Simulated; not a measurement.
BW2:

```
CELL_PARAMETERS angstrom
-2.78400 2.78400 2.37200
2.78400 -2.78400 2.37200
2.78400 2.78400 -2.37200
ATOMIC_POSITIONS crystal
W 0.83080 0.66920 0.50000
W 0.33080 0.83080 0.16160
W 0.16920 0.33080 0.50000
W 0.66920 0.16920 0.83840
B 0.75000 0.75000 0.00000
B 0.25000 0.25000 0.00000
```

Base run:

| Item | Value |
| --- | --- |
| Program | unnamed code |
| Functional | revPBE |
| Potentials or basis | built-in PAW |
| Cutoff | 420 eV (not typed: the program's choice for these potentials) |
| k mesh | 5 × 5 × 5 |
| Occupations | fermi-dirac, width 0.05 eV |
| Spin | no spin polarisation |

Its results: band gap on the k mesh none (metal or under the smearing width); pressure 7.7 GPa; largest force 0.161 eV/Å.

**Question.** The run is repeated on the same cell with these changes: functional from revPBE to r2SCAN; cutoff from 420 eV (not typed: the program's choice for these potentials) to 500 eV (not typed: the program's choice for these potentials). What comes out?

**Answer.** Band gap on the k mesh none (metal or under the smearing width); pressure 0.2 GPa; largest force 0.138 eV/Å.

Caveats: spin-orbit coupling is left out, which moves the levels of the heavy elements; the PAW data sets come from PBE, with cores solved anew for the run's functional, which leaves a small shift of forces and pressure.

Wall time of the runs with 6 atoms in the input: revPBE band structure, 19 s; r2SCAN band structure, 25 s. They ran on 2 threads of Arm Neoverse N1. Launch command: `dft run input.yaml --threads 2 --pin off --max-ram 5632MiB --backend cpu --events-out ev --progress --plain --runs-dir out`. This isn't a like-for-like benchmark. The hosts were shared, and the program was a development build.
